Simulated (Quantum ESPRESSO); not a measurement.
# SnS (F-43m) in Quantum ESPRESSO: equation of state

Aim: energy against volume of SnS in PBE, for its equilibrium volume and stiffness.

Program: Quantum ESPRESSO 7.5. These are calculated values, not measurements. Logs are shortened: lines on timing, memory, paths and dates and some standing lists are left out, and cuts for length are marked.

## (1) The structure

Symmetry: F-43m, No. 216, cubic system. The conventional cell has a = 6.530 Å, b = 6.530 Å, c = 6.530 Å, α = 90.00°, β = 90.00°, γ = 90.00°. Sn (site symmetry -43m) is surrounded by 4 S at 2.83 Å. S (site symmetry -43m) has 4 Sn at 2.83 Å as nearest neighbours.

Measurements of this composition are mostly on another form, of space group No. 62.

## (2) Single point, PBE, 32.72 Å³/atom

File pw.in:

```
&CONTROL
  calculation = 'scf'
  prefix = 'pwscf'
  outdir = './tmp'
  pseudo_dir = './pseudo'
  tprnfor = .true.
  tstress = .true.
  disk_io = 'nowf'
/
&SYSTEM
  ibrav = 0
  nat = 2
  ntyp = 2
  ecutwfc = 60
  ecutrho = 480
  nbnd = 16
  occupations = 'smearing'
  smearing = 'fd'
  degauss = 0.00367493
/
&ELECTRONS
  conv_thr = 4d-10
  electron_maxstep = 120
  mixing_beta = 0.5
/
ATOMIC_SPECIES
Sn   118.7100 Sn_pbe_v1.uspp.F.UPF
S     32.0600 s_pbe_v1.4.uspp.F.UPF
CELL_PARAMETERS angstrom
   0.0000000000    3.1984877462    3.1984877462
   3.1984877462    0.0000000000    3.1984877462
   3.1984877462    3.1984877462    0.0000000000
ATOMIC_POSITIONS crystal
Sn     0.0000000000    0.0000000000    0.0000000000
S      0.2500000000    0.2500000000    0.2500000000
K_POINTS automatic
7 7 7 0 0 0
```

Potentials or basis: SSSP 1.3 efficiency PBE.

Launch:

```console
OMP_NUM_THREADS=1 pw.x -in pw.in > pw.out
```

pw.out:

```text
This program is part of the open-source Quantum ESPRESSO suite
     for quantum simulation of materials; please cite
[... 9 lines left out ...]
     --------------------
     sticks:   dense  smooth     PW     G-vecs:    dense   smooth      PW
     Sum        2407    1213    361                78343    27725    4477

     Using Slab Decomposition

     bravais-lattice index     =            0
     lattice parameter (alat)  =       8.5479  a.u.
     unit-cell volume          =     441.6321 (a.u.)^3
     number of atoms/cell      =            2
     number of atomic types    =            2
     number of electrons       =        20.00
     number of Kohn-Sham states=           16
     kinetic-energy cutoff     =      60.0000  Ry
     charge density cutoff     =     480.0000  Ry
     scf convergence threshold =      4.0E-10
     mixing beta               =       0.5000
     number of iterations used =            8  plain     mixing
     Exchange-correlation=  SLA  PW   PBX  PBC
                           (   1   4   3   4   0   0   0)

     celldm(1)=   8.547883  celldm(2)=   0.000000  celldm(3)=   0.000000
     celldm(4)=   0.000000  celldm(5)=   0.000000  celldm(6)=   0.000000

     crystal axes: (cart. coord. in units of alat)
               a(1) = (   0.000000   0.707107   0.707107 )
               a(2) = (   0.707107   0.000000   0.707107 )
               a(3) = (   0.707107   0.707107   0.000000 )

     reciprocal axes: (cart. coord. in units 2 pi/alat)
               b(1) = ( -0.707107  0.707107  0.707107 )
               b(2) = (  0.707107 -0.707107  0.707107 )
               b(3) = (  0.707107  0.707107 -0.707107 )

     PseudoPot. # 1 for Sn read from file:
     Sn_pbe_v1.uspp.F.UPF
     Pseudo is Ultrasoft + core correction, Zval = 14.0
     Generated by new atomic code, or converted to UPF format
     Using radial grid of  891 points,  6 beta functions with:
                l(1) =   0
                l(2) =   0
                l(3) =   1
                l(4) =   1
                l(5) =   2
                l(6) =   2
     Q(r) pseudized with  6 coefficients,  rinner =    1.200   1.200   1.200
                                                       1.200   1.200

     PseudoPot. # 2 for S  read from file:
     s_pbe_v1.4.uspp.F.UPF
     Pseudo is Ultrasoft + core correction, Zval =  6.0
     Generated by new atomic code, or converted to UPF format
     Using radial grid of  907 points,  6 beta functions with:
                l(1) =   0
                l(2) =   0
                l(3) =   1
                l(4) =   1
                l(5) =   2
                l(6) =   2
     Q(r) pseudized with  8 coefficients,  rinner =    1.300   1.300   1.300
                                                       1.300   1.300

     atomic species   valence    mass     pseudopotential
     Sn               14.00   118.71000     Sn( 1.00)
     S                 6.00    32.06000     S ( 1.00)

     24 Sym. Ops. (no inversion) found

   Cartesian axes

     site n.     atom                  positions (alat units)
         1        Sn     tau(   1) = (   0.0000000   0.0000000   0.0000000  )
         2        S      tau(   2) = (   0.3535534   0.3535534   0.3535534  )

     number of k points=    20  Fermi-Dirac smearing, width (Ry)=  0.0037
                       cart. coord. in units 2pi/alat
        k(    1) = (   0.0000000   0.0000000   0.0000000), wk =   0.0058309
        k(    2) = (   0.1010153   0.1010153  -0.1010153), wk =   0.0466472
        k(    3) = (   0.2020305   0.2020305  -0.2020305), wk =   0.0466472
        k(    4) = (   0.3030458   0.3030458  -0.3030458), wk =   0.0466472
        k(    5) = (   0.2020305  -0.0000000   0.0000000), wk =   0.0349854
        k(    6) = (   0.3030458   0.1010153  -0.1010153), wk =   0.1399417
        k(    7) = (   0.4040610   0.2020305  -0.2020305), wk =   0.1399417
        k(    8) = (  -0.2020305  -0.4040610   0.4040610), wk =   0.1399417
        k(    9) = (  -0.1010153  -0.3030458   0.3030458), wk =   0.1399417
        k(   10) = (  -0.0000000  -0.2020305   0.2020305), wk =   0.0699708
        k(   11) = (   0.4040610  -0.0000000   0.0000000), wk =   0.0349854
        k(   12) = (   0.5050763   0.1010153  -0.1010153), wk =   0.1399417
        k(   13) = (  -0.1010153  -0.5050763   0.5050763), wk =   0.1399417
        k(   14) = (   0.0000000  -0.4040610   0.4040610), wk =   0.0699708
        k(   15) = (   0.6060915  -0.0000000   0.0000000), wk =   0.0349854
        k(   16) = (  -0.0000000  -0.6060915   0.6060915), wk =   0.0699708
        k(   17) = (   0.4040610   0.2020305   0.0000000), wk =   0.1399417
        k(   18) = (  -0.2020305  -0.4040610   0.6060915), wk =   0.2798834
        k(   19) = (  -0.1010153  -0.5050763   0.7071068), wk =   0.1399417
        k(   20) = (  -0.0000000  -0.4040610   0.6060915), wk =   0.1399417

     Dense  grid:    78343 G-vectors     FFT dimensions: (  60,  60,  60)

     Smooth grid:    27725 G-vectors     FFT dimensions: (  45,  45,  45)

     Initial potential from superposition of free atoms

     starting charge      18.9999, renormalised to      20.0000
     Starting wfcs are   13 randomized atomic wfcs +    3 random wfcs

     Self-consistent Calculation

     iteration #  1     ecut=    60.00 Ry     beta= 0.50
     Davidson diagonalization with overlap
     ethr =  1.00E-02,  avg # of iterations =  7.1

     total energy              =    -187.16727494 Ry
     estimated scf accuracy    <       0.69968510 Ry

     iteration #  2     ecut=    60.00 Ry     beta= 0.50
     Davidson diagonalization with overlap
     ethr =  3.50E-03,  avg # of iterations =  2.0

     total energy              =    -187.34462274 Ry
     estimated scf accuracy    <       0.07939586 Ry

     iteration #  3     ecut=    60.00 Ry     beta= 0.50
     Davidson diagonalization with overlap
     ethr =  3.97E-04,  avg # of iterations =  2.9

     total energy              =    -187.36231931 Ry
     estimated scf accuracy    <       0.00589966 Ry

     iteration #  4     ecut=    60.00 Ry     beta= 0.50
     Davidson diagonalization with overlap
     ethr =  2.95E-05,  avg # of iterations =  4.6

     total energy              =    -187.36307465 Ry
     estimated scf accuracy    <       0.00048963 Ry

     iteration #  5     ecut=    60.00 Ry     beta= 0.50
     Davidson diagonalization with overlap
     ethr =  2.45E-06,  avg # of iterations =  3.1

     total energy              =    -187.36311827 Ry
     estimated scf accuracy    <       0.00001618 Ry

     iteration #  6     ecut=    60.00 Ry     beta= 0.50
     Davidson diagonalization with overlap
     ethr =  8.09E-08,  avg # of iterations =  3.9

     total energy              =    -187.36312619 Ry
     estimated scf accuracy    <       0.00000333 Ry

     iteration #  7     ecut=    60.00 Ry     beta= 0.50
     Davidson diagonalization with overlap
     ethr =  1.67E-08,  avg # of iterations =  2.0

     total energy              =    -187.36312676 Ry
     estimated scf accuracy    <       0.00000005 Ry

     iteration #  8     ecut=    60.00 Ry     beta= 0.50
     Davidson diagonalization with overlap
     ethr =  2.36E-10,  avg # of iterations =  4.2

     total energy              =    -187.36312679 Ry
     estimated scf accuracy    <       0.00000011 Ry

     iteration #  9     ecut=    60.00 Ry     beta= 0.50
     Davidson diagonalization with overlap
     ethr =  2.36E-10,  avg # of iterations =  2.0

     End of self-consistent calculation

          k = 0.0000 0.0000 0.0000 (  3479 PWs)   bands (ev):

   -16.1650 -16.1650 -16.1650 -16.1472 -16.1472  -7.8399   0.6782   2.9355
     2.9355   2.9355   7.3111   7.3111   7.3111  11.0712  13.2284  13.2284

          k = 0.1010 0.1010-0.1010 (  3479 PWs)   bands (ev):

   -16.1659 -16.1639 -16.1639 -16.1471 -16.1471  -7.7393   0.0597   2.8227
     2.8227   3.2881   7.2551   7.5125   7.5125  11.8622  12.6882  12.6882

          k = 0.2020 0.2020-0.2020 (  3452 PWs)   bands (ev):

   -16.1681 -16.1618 -16.1618 -16.1465 -16.1465  -7.4883  -0.9639   2.6005
     2.6005   3.5119   7.7716   7.8579   7.8579  12.4065  12.5960  12.5960

          k = 0.3030 0.3030-0.3030 (  3468 PWs)   bands (ev):

   -16.1699 -16.1606 -16.1606 -16.1455 -16.1455  -7.2537  -1.6626   2.4455
     2.4455   3.4556   8.0132   8.0132   8.6763  12.3781  13.4487  13.4487

          k = 0.2020-0.0000 0.0000 (  3491 PWs)   bands (ev):

   -16.1676 -16.1628 -16.1628 -16.1478 -16.1464  -7.7054  -0.0711   2.6341
     2.6341   3.7038   6.7388   7.8230   7.8230  11.6898  12.2127  13.4533

          k = 0.3030 0.1010-0.1010 (  3484 PWs)   bands (ev):

   -16.1697 -16.1609 -16.1605 -16.1480 -16.1456  -7.5023  -0.8387   2.3096
     2.3847   4.1670   6.7086   8.2504   8.2780  11.3414  13.1690  13.4476

          k = 0.4041 0.2020-0.2020 (  3475 PWs)   bands (ev):

   -16.1708 -16.1600 -16.1591 -16.1472 -16.1450  -7.2530  -1.5620   1.9253
     2.2568   4.2822   7.3499   8.4514   8.5468  11.9345  13.2564  13.9545

          k =-0.2020-0.4041 0.4041 (  3462 PWs)   bands (ev):

   -16.1706 -16.1599 -16.1591 -16.1460 -16.1455  -7.1667  -1.7775   1.7284
     2.3176   4.2585   7.7953   8.3325   8.6779  12.4055  13.2471  13.3701

          k =-0.1010-0.3030 0.3030 (  3462 PWs)   bands (ev):

   -16.1694 -16.1604 -16.1604 -16.1469 -16.1457  -7.3327  -1.3514   1.8438
     2.5328   4.1979   7.6861   8.0441   8.2125  12.1491  12.7800  13.5304

          k =-0.0000-0.2020 0.2020 (  3477 PWs)   bands (ev):

   -16.1676 -16.1627 -16.1618 -16.1475 -16.1463  -7.5870  -0.5680   2.2849
     2.7685   3.8410   7.1607   7.6553   8.0477  12.0000  12.6305  12.8185

          k = 0.4041-0.0000 0.0000 (  3495 PWs)   bands (ev):

   -16.1734 -16.1579 -16.1579 -16.1493 -16.1446  -7.3660  -1.1839   2.0963
     2.0963   4.6605   5.9871   8.9591   8.9591  10.6017  14.0934  14.1310

          k = 0.5051 0.1010-0.1010 (  3456 PWs)   bands (ev):

   -16.1749 -16.1566 -16.1561 -16.1494 -16.1440  -7.1619  -1.6723   1.6907
     1.9442   4.9265   6.1875   9.1152   9.3390  11.0951  13.9815  14.4898

          k =-0.1010-0.5051 0.5051 (  3473 PWs)   bands (ev):

   -16.1734 -16.1576 -16.1560 -16.1482 -16.1448  -7.0486  -1.8995   1.2660
     2.0085   4.9921   7.0894   8.9299   9.1773  11.1524  13.5093  14.0453

          k = 0.0000-0.4041 0.4041 (  3464 PWs)   bands (ev):

   -16.1710 -16.1592 -16.1577 -16.1466 -16.1463  -7.1329  -1.7372   1.2645
     2.2556   4.8415   7.8117   8.2225   8.6451  11.8394  12.4124  14.2857

          k = 0.6061-0.0000 0.0000 (  3451 PWs)   bands (ev):

   -16.1780 -16.1539 -16.1539 -16.1506 -16.1432  -7.0408  -1.9266   1.7470
     1.7470   4.9445   5.6159  10.0423  10.0423  10.8953  14.0267  14.9121

          k =-0.0000-0.6061 0.6061 (  3456 PWs)   bands (ev):

   -16.1771 -16.1546 -16.1539 -16.1501 -16.1435  -6.9880  -2.0129   1.4509
     1.7727   5.0836   6.0248   9.8216   9.9546  10.9512  13.8356  14.3021

          k = 0.4041 0.2020 0.0000 (  3471 PWs)   bands (ev):

   -16.1716 -16.1594 -16.1582 -16.1483 -16.1450  -7.2950  -1.3827   1.7336
     2.2447   4.7060   6.7330   8.3872   8.8243  11.3586  13.6452  13.8776

          k =-0.2020-0.4041 0.6061 (  3454 PWs)   bands (ev):

   -16.1719 -16.1594 -16.1565 -16.1476 -16.1451  -7.1071  -1.7988   1.3873
     2.0416   4.9678   7.3952   8.1366   9.2623  11.4585  13.2400  14.2518

          k =-0.1010-0.5051 0.7071 (  3441 PWs)   bands (ev):

   -16.1753 -16.1568 -16.1541 -16.1494 -16.1441  -7.0265  -1.9260   1.4788
     1.6812   5.2899   6.3731   8.8724   9.9771  11.0381  13.5891  14.6903

          k =-0.0000-0.4041 0.6061 (  3457 PWs)   bands (ev):

   -16.1733 -16.1586 -16.1542 -16.1484 -16.1449  -7.0012  -1.9566   1.2413
     1.7243   5.4098   7.2773   8.1230   9.8632  10.8365  13.5508  14.2972

     the Fermi energy is     5.5549 ev

!    total energy              =    -187.36312681 Ry
     estimated scf accuracy    <          3.7E-10 Ry
     smearing contrib. (-TS)   =      -0.00019120 Ry
     internal energy E=F+TS    =    -187.36293561 Ry

     The total energy is F=E-TS. E is the sum of the following terms:
     one-electron contribution =     -85.46580063 Ry
     hartree contribution      =      53.17209528 Ry
     xc contribution           =     -55.93285263 Ry
     ewald contribution        =     -99.13637762 Ry

     convergence has been achieved in   9 iterations

     Forces acting on atoms (cartesian axes, Ry/au):

     atom    1 type  1   force =     0.00000000    0.00000000    0.00000000
     atom    2 type  2   force =     0.00000000    0.00000000   -0.00000000

     Total force =     0.000000     Total SCF correction =     0.000000

     Computing stress (Cartesian axis) and pressure

          total   stress  (Ry/bohr**3)                   (kbar)     P=       23.40
   0.00015906  -0.00000000  -0.00000000           23.40       -0.00       -0.00
  -0.00000000   0.00015906   0.00000000           -0.00       23.40        0.00
  -0.00000000   0.00000000   0.00015906           -0.00        0.00       23.40

=------------------------------------------------------------------------------=
   JOB DONE.
=------------------------------------------------------------------------------=
```

It took 16 s on 1 thread of AMD EPYC 9R45 (Zen 5), shared host; peak memory 0.33 GiB.

What came out:

```
Free energy            : -2549.2052 eV
Pressure               : 2.3 GPa
Band gap on the k mesh : 0.21 eV, indirect (least direct gap 0.67 eV)
```

Caveat: spin-orbit coupling is left out, which moves the levels of the heavy elements; an odd mesh through Γ misses points on the zone boundary, where band edges often lie.

## (3) Single point, PBE, 33.42 Å³/atom

Changes to pw.in since step 2:

```diff
@@ -29,5 +29,5 @@
 CELL_PARAMETERS angstrom
-   0.0000000000    3.1984877462    3.1984877462
-   3.1984877462    0.0000000000    3.1984877462
-   3.1984877462    3.1984877462    0.0000000000
+   0.0000000000    3.2210130499    3.2210130499
+   3.2210130499    0.0000000000    3.2210130499
+   3.2210130499    3.2210130499    0.0000000000
 ATOMIC_POSITIONS crystal
```

Potentials or basis: SSSP 1.3 efficiency PBE.

Launch:

```console
OMP_NUM_THREADS=1 pw.x -in pw.in > pw.out
```

It took 18 s on 1 thread of AMD EPYC 9R45 (Zen 5), shared host; peak memory 0.33 GiB.

It converged, with:

| Item | Value |
| --- | --- |
| Free energy | -2549.2219 eV |
| Pressure | 1.5 GPa |
| Band gap on the k mesh | 0.27 eV, indirect (least direct gap 0.72 eV) |

Caveat: spin-orbit coupling is left out, which moves the levels of the heavy elements; an odd mesh through Γ misses points on the zone boundary, where band edges often lie.

## (4) Single point, PBE, 34.11 Å³/atom

Changes to pw.in since step 3:

```diff
@@ -29,5 +29,5 @@
 CELL_PARAMETERS angstrom
-   0.0000000000    3.2210130499    3.2210130499
-   3.2210130499    0.0000000000    3.2210130499
-   3.2210130499    3.2210130499    0.0000000000
+   0.0000000000    3.2432276350    3.2432276350
+   3.2432276350    0.0000000000    3.2432276350
+   3.2432276350    3.2432276350    0.0000000000
 ATOMIC_POSITIONS crystal
```

Launch:

```console
OMP_NUM_THREADS=1 pw.x -in pw.in > pw.out
```

Run time: 18 s. Hardware: 1 thread of AMD EPYC 9R45 (Zen 5), shared host; peak memory 0.34 GiB.

Results (log left out):

- Free energy: -2549.2313 eV
- Pressure: 0.7 GPa
- Band gap on the k mesh: 0.34 eV, indirect (least direct gap 0.76 eV)

Caveat: spin-orbit coupling is left out, which moves the levels of the heavy elements; an odd mesh through Γ misses points on the zone boundary, where band edges often lie.

## (5) Single point, PBE, 34.81 Å³/atom

Changes to pw.in since step 4:

```diff
@@ -29,5 +29,5 @@
 CELL_PARAMETERS angstrom
-   0.0000000000    3.2432276350    3.2432276350
-   3.2432276350    0.0000000000    3.2432276350
-   3.2432276350    3.2432276350    0.0000000000
+   0.0000000000    3.2651420000    3.2651420000
+   3.2651420000    0.0000000000    3.2651420000
+   3.2651420000    3.2651420000    0.0000000000
 ATOMIC_POSITIONS crystal
```

Launch:

```console
OMP_NUM_THREADS=1 pw.x -in pw.in > pw.out
```

Wall time 19 s (1 thread of AMD EPYC 9R45 (Zen 5), shared host); peak memory 0.35 GiB.

It converged, with:

```yaml
Free_energy: -2549.2340 eV
Pressure: -0.1 GPa
Band_gap_on_the_k_mesh: 0.40 eV, indirect (least direct gap 0.81 eV)
```

Caveat: spin-orbit coupling is left out, which moves the levels of the heavy elements; an odd mesh through Γ misses points on the zone boundary, where band edges often lie.

## (6) Single point, PBE, 35.51 Å³/atom

Changes to pw.in since step 5:

```diff
@@ -29,5 +29,5 @@
 CELL_PARAMETERS angstrom
-   0.0000000000    3.2651420000    3.2651420000
-   3.2651420000    0.0000000000    3.2651420000
-   3.2651420000    3.2651420000    0.0000000000
+   0.0000000000    3.2867660871    3.2867660871
+   3.2867660871    0.0000000000    3.2867660871
+   3.2867660871    3.2867660871    0.0000000000
 ATOMIC_POSITIONS crystal
```

Potentials or basis: SSSP 1.3 efficiency PBE.

Launch:

```console
OMP_NUM_THREADS=1 pw.x -in pw.in > pw.out
```

Run time: 20 s. Hardware: 1 thread of AMD EPYC 9R45 (Zen 5), shared host; peak memory 0.35 GiB.

It converged, with:

```yaml
Free_energy: -2549.2306 eV
Pressure: -0.7 GPa
Band_gap_on_the_k_mesh: 0.46 eV, indirect (least direct gap 0.84 eV)
```

Caveat: spin-orbit coupling is left out, which moves the levels of the heavy elements; an odd mesh through Γ misses points on the zone boundary, where band edges often lie.

## (7) Single point, PBE, 36.20 Å³/atom

Changes to pw.in since step 6:

```diff
@@ -29,5 +29,5 @@
 CELL_PARAMETERS angstrom
-   0.0000000000    3.2867660871    3.2867660871
-   3.2867660871    0.0000000000    3.2867660871
-   3.2867660871    3.2867660871    0.0000000000
+   0.0000000000    3.3081093221    3.3081093221
+   3.3081093221    0.0000000000    3.3081093221
+   3.3081093221    3.3081093221    0.0000000000
 ATOMIC_POSITIONS crystal
```

Launch:

```console
OMP_NUM_THREADS=1 pw.x -in pw.in > pw.out
```

Wall time 18 s (1 thread of AMD EPYC 9R45 (Zen 5), shared host); peak memory 0.36 GiB.

The run converged. Its results:

```yaml
Free_energy: -2549.2217 eV
Pressure: -1.3 GPa
Band_gap_on_the_k_mesh: 0.51 eV, indirect (least direct gap 0.88 eV)
```

Caveat: spin-orbit coupling is left out, which moves the levels of the heavy elements; an odd mesh through Γ misses points on the zone boundary, where band edges often lie.

## (8) Single point, PBE, 36.90 Å³/atom

Changes to pw.in since step 7:

```diff
@@ -29,5 +29,5 @@
 CELL_PARAMETERS angstrom
-   0.0000000000    3.3081093221    3.3081093221
-   3.3081093221    0.0000000000    3.3081093221
-   3.3081093221    3.3081093221    0.0000000000
+   0.0000000000    3.3291806502    3.3291806502
+   3.3291806502    0.0000000000    3.3291806502
+   3.3291806502    3.3291806502    0.0000000000
 ATOMIC_POSITIONS crystal
```

Launch:

```console
OMP_NUM_THREADS=1 pw.x -in pw.in > pw.out
```

Run time: 18 s. Hardware: 1 thread of AMD EPYC 9R45 (Zen 5), shared host; peak memory 0.37 GiB.

It converged, with:

```
Free energy            : -2549.2078 eV
Pressure               : -1.9 GPa
Band gap on the k mesh : 0.56 eV, indirect (least direct gap 0.92 eV)
```

Caveat: spin-orbit coupling is left out, which moves the levels of the heavy elements; an odd mesh through Γ misses points on the zone boundary, where band edges often lie.

## (9) Equation of state, PBE

Potentials or basis: SSSP 1.3 efficiency PBE.

This step only gathers the single runs of the series.

Results:

* Equilibrium volume: 34.76 Å³/atom
* Bulk modulus: 35 GPa
* Pressure derivative of the bulk modulus: 3.6

Energy against volume, from the lowest point:
| volume (Å³/atom) | energy (meV/atom) |
| --- | --- |
| 32.722 | 14.39 |
| 33.418 | 6.06 |
| 34.114 | 1.36 |
| 34.810 | 0.00 |
| 35.506 | 1.68 |
| 36.203 | 6.14 |
| 36.899 | 13.10 |
